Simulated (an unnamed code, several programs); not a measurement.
LiCl (started from an entry of an open crystallographic database), relaxed with PBE in the unnamed code (plane waves, PAW): space group Fm-3m (No. 225), cubic; a = 5.150 Å in the conventional setting, 17.08 Å³ an atom. Around Li lie 6 Cl at 2.58 Å; around Cl lie 6 Li at 2.58 Å. The cell was then scaled with its shape and fractional coordinates held. The values are computed, spin-unpolarised, and not measurements.

```csv
V (Å³/atom),E (meV/atom)
16.052,6.82
16.564,1.62
17.077,0.00
18.101,5.49
```

**Question.** Pass a cubic E = c₀ + c₁u + c₂u² + c₃u³, with u = V − 16.948 Å³, through these points.

**Answer.** c₀ = 0.10, c₁ = -1.529, c₂ = 6.106, c₃ = -0.6271 (meV and Å³).

**Question.** Where is the minimum, and what bulk modulus follows?

**Answer.** dE/du = 0 at u = +0.128, so V₀ = 17.08 Å³. B = V₀ d²E/dV² = 17.08 × (2c₂ + 6c₃u) = 17.08 × 11.731 = 200 meV/Å³, and 1 meV/Å³ is 0.16022 GPa: 32 GPa. A third-order Birch-Murnaghan fit to all five points gives 17.08 Å³ and 32 GPa.

**Question.** Predict the energy and the pressure at the withheld volume, 17.589 Å³.

**Answer.** With u = +0.641: E ≈ 1.46 meV and P = −dE/dV ≈ -0.89 GPa. The run gives 1.44 meV and, from its stress, -0.88 GPa.

Cost: 5 of the runs behind this (PBE single point; inputs of 2 atoms) took 0.46 to 0.54 s of wall time each (median 0.49 s), on 2 threads of Arm Neoverse V1. Launch command: `dft run input.yaml --threads 2 --pin off --max-ram 2764MiB --backend cpu --events-out ev --progress --plain --runs-dir out`. The hosts were shared, so the times are rough. The unnamed code was a development build.
